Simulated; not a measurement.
# MnAu: the effect of functional

The system is MnAu.

```xyz
2
Lattice="3.1456 0.0000 0.0000 0.0000 3.1456 0.0000 0.0000 0.0000 3.2651" Properties=species:S:1:pos:R:3 pbc="T T T"
Au    0.0000    0.0000    0.0000
Mn    1.5728    1.5728    1.6326
```

The cell comes from a database or a generator and needn't be the stable form of this composition.

The cell isn't the ideal one: volume scaled by 0.96.

Alike in all runs:

- Program: an electronic-structure code
- Task: single point
- Potentials or basis: built-in PAW
- k mesh: 8 × 8 × 8
- Occupations: fermi-dirac, width 0.05 eV
- Spin: collinear spin, ferromagnetic start
- Starting moments: [0.0, 4.0] μB

| functional | cutoff | pressure (GPa) | moment (μB) |
| --- | --- | --- | --- |
| LDA | 420 eV (not typed: the program's choice for these potentials) | -9.7 | 3.92 |
| PBEsol | 420 eV (not typed: the program's choice for these potentials) | -3.9 | 4.01 |
| r2SCAN | 500 eV (not typed: the program's choice for these potentials) | ? | ? |

What does the run with functional r2SCAN give?

Pressure 3.5 GPa; moment 4.30 μB.

Caveats: the PAW data sets come from PBE, with cores solved anew for the run's functional, which leaves a small shift of forces and pressure; the magnetic or orbital state may not be the lowest (some runs).

Wall-clock times with 2 atoms in the input: LDA single point, 11 s; PBEsol single point, 15 s; r2SCAN single point, 29 s. They ran on 2 threads of Intel Xeon at 2.5 GHz (Skylake/Cascade Lake). The times give a sense of scale, and aren't a controlled comparison. The hosts were shared, and the program was a development build.
